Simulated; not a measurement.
Molecular dynamics on a 1×1×1 supercell (8 atoms) of PI3 (P6_3), relaxed with r2SCAN+rVV10. Forces come from r2SCAN in a plane-wave code: Langevin thermostat and barostat (NPT), 1000 K, steps of 1.5 fs. Computed, non-magnetic; the trajectory is short and the cell small, so nothing here is a converged average.

```yaml
crystal:
  lattice:
    - [7.0681350806, 0.0, 0.0]
    - [-3.5340675402, 6.1211845372, 0.0]
    - [0.0, 0.0, 7.2887355155]
  atoms:
    - { symbol: P, position: [0.6666666667, 0.3333333333, 0.6445917518] }
    - { symbol: P, position: [0.3333333333, 0.6666666667, 0.1445917518] }
    - { symbol: I, position: [0.339634955, 0.3142767728, 0.5004700794] }
    - { symbol: I, position: [0.660365045, 0.6857232272, 0.0004700794] }
    - { symbol: I, position: [0.3142767728, 0.9746418178, 0.0004700794] }
    - { symbol: I, position: [0.9746418178, 0.660365045, 0.5004700794] }
    - { symbol: I, position: [0.6857232272, 0.0253581822, 0.5004700794] }
    - { symbol: I, position: [0.0253581822, 0.339634955, 0.0004700794] }
kpoints:
  mp_grid: { grid: [3, 3, 2] }
hamiltonian:
  xc: r2scan
scf:
  occupations: { method: fermi_dirac, width: 0.086 }
md:
  ensemble: npt_langevin
  temperature: 1000
  timestep: 1.5
  n_steps: 30
  initial_velocities: maxwell_boltzmann
  seed: 7408
```

Command: `dft run input.yaml --threads 4 --pin off --max-ram 4608MiB --backend cpu --events-out ev --progress --plain --runs-dir out`. It ended after 7.6 min on 4 threads of Arm Neoverse N1 (shared host), load about 0.7 per core; peak host memory 1.7 GiB.

```csv
step,t (fs),T (K),free energy F from step 0 (meV/atom),kinetic energy (meV/atom),pressure (GPa),volume (Å³/atom),largest force (eV/Å)
0,0,875,0.0,113.1,0.99,39.42,0.04
1,1.5,973,0.3,125.7,0.91,39.43,0.16
2,3,945,1.0,122.1,0.80,39.44,0.29
3,4.5,864,2.1,111.6,0.68,39.45,0.42
4,6,806,3.4,104.1,0.57,39.45,0.55
5,7.5,752,4.9,97.2,0.47,39.46,0.68
6,9,909,6.7,117.5,0.44,39.47,0.80
7,10.5,758,8.7,98.0,0.31,39.48,0.92
8,12,757,10.7,97.9,0.25,39.48,1.02
9,13.5,645,12.8,83.4,0.17,39.48,1.10
10,15,534,14.9,69.1,0.10,39.47,1.18
11,16.5,497,16.9,64.3,0.06,39.45,1.25
12,18,653,18.7,84.4,0.11,39.43,1.30
13,19.5,667,20.3,86.2,0.13,39.38,1.34
14,21,717,22.2,92.7,0.17,39.32,1.37
15,22.5,650,24.3,84.0,0.16,39.28,1.42
16,24,595,26.5,76.9,0.15,39.24,1.48
17,25.5,603,28.7,78.0,0.17,39.19,1.52
18,27,572,30.9,73.9,0.18,39.16,1.57
19,28.5,694,33.0,89.7,0.25,39.14,1.61
20,30,617,34.6,79.8,0.27,39.13,1.62
21,31.5,634,35.5,81.9,0.33,39.13,1.63
22,33,665,36.4,85.9,0.41,39.11,1.63
```

The temperature starts at 875 K, is lowest at step 11 (497 K, 16.5 fs) and ends at 665 K. The thermostat hasn't had time to restore it. The atoms start on their lattice sites with kinetic energy alone, so much of it first passes into potential energy. The first value is 7/8 of the setting, since velocities are drawn without the motion of the centre of mass and T is counted over all atoms. The job's limit cut the run after 22 of 30 steps.

Positions (Å) and forces (eV/Å) at step 22:
```
cell (Å): 7.049 0.000 0.000; -3.525 6.105 0.000; 0.000 0.000 7.269
P    3.489   2.061   4.727    -0.537  -0.407   0.110
P    0.111   4.105   1.248    -0.531  -0.086  -1.537
I    1.182   1.837   3.632     0.516   0.165   0.111
I    2.237   4.249  -0.037    -0.017   0.078   0.428
I   -1.289   5.907  -0.024     0.481  -0.412   0.640
I    4.532   4.013   3.744     0.032   0.304  -0.315
I    4.680   0.163   3.677     0.098  -0.043  -0.052
I   -0.825   2.063  -0.042    -0.041   0.400   0.615
```
